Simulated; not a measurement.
## From the elastic tensor of Al₂Ru to moduli and sound speeds

Computed with DFT PBEsol, scalar-relativistic, plane waves, PAW. Plane waves to 420 eV; Γ-centred k mesh 10×10×10; Gaussian smearing of 0.01 eV. No spin polarisation.

Symmetry: Fddd, No. 70, orthorhombic system. The conventional cell has a = 4.701 Å, b = 7.976 Å, c = 8.770 Å, α = 90.00°, β = 90.00°, γ = 90.00°. Around Al (site symmetry 2) lie 5 Ru at 2.57 to 2.72 Å and 5 Al at 2.59 to 2.73 Å. Around Ru (site symmetry 222) lie 10 Al at 2.57 to 2.72 Å.

Relaxed-ion constants (GPa, on the Cartesian axes of the calculation):
C11 = 356.1, C12 = 75.0, C13 = 108.1, C22 = 335.7, C23 = 87.3, C33 = 390.0, C44 = 71.5, C55 = 122.6, C66 = 102.4 GPa; the others vanish.

Density 6.263 g/cm³; 6 atoms in 82.21 Å³.

The values that follow are for a polycrystal of randomly turned grains, by Hill's mean where one number stands.

With S = C⁻¹: B_V = (C11+C22+C33+2(C12+C13+C23))/9, G_V = (C11+C22+C33−C12−C13−C23+3(C44+C55+C66))/15, 1/B_R = S11+S22+S33+2(S12+S13+S23), 15/G_R = 4(S11+S22+S33−S12−S13−S23)+3(S44+S55+S66); Hill is their mean. Then v_l = √((B+4G/3)/ρ), v_t = √(G/ρ), v_m = [(2/v_t³+1/v_l³)/3]^(−1/3) and Θ = (ħ/k_B)·v_m·(6π²n/V)^(1/3) for n atoms in the volume V; E = 9BG/(3B+G), ν = (3B−2G)/(2(3B+G)) and A^U = 5G_V/G_R + B_V/B_R − 6.

```
Bulk modulus, Voigt / Reuss / Hill          : 180.3 / 178.7 / 179.5 GPa
Shear modulus, Voigt / Reuss / Hill         : 113.4 / 106.9 / 110.2 GPa
Young's modulus                             : 274 GPa
Poisson ratio                               : 0.245
Pugh ratio B/G                              : 1.63
Universal anisotropy index                  : 0.31
Longitudinal and transverse sound speeds    : 7219 and 4194 m/s
Debye temperature from the mean sound speed : 579 K
```

Whether Al2Ru exists in this form wasn't checked.

Cost: 1 run of about 26 core-minutes, on Arm Neoverse V2 (shared hosts).

Al₂Ru comes out stiff, with an anisotropy that lies mainly in shear: the Voigt and Reuss bounds nearly coincide for the bulk modulus but separate for the shear modulus. The b/a ratio is close to that of a hexagonal net, as expected for TiSi₂-type layers stacked along c. Yet C33 is the largest constant, so the layers are not weakly coupled. Sliding them along b (C44 = 71.5 GPa) is much easier than along a (C55 = 122.6 GPa), probably because the stacking offsets give the interlayer Ru–Al contacts different leverage against the two displacements.

Hybridisation between Ru d and Al sp states is the likely source of the stiffness. C12 and C13 lie below C66 and C55, which fits directional bonding, but C23 exceeds C44 and breaks the pattern. The Pugh ratio leans towards brittleness only as an empirical indicator; actual toughness also depends on dislocation mobility and cleavage energies, which elastic constants do not supply.
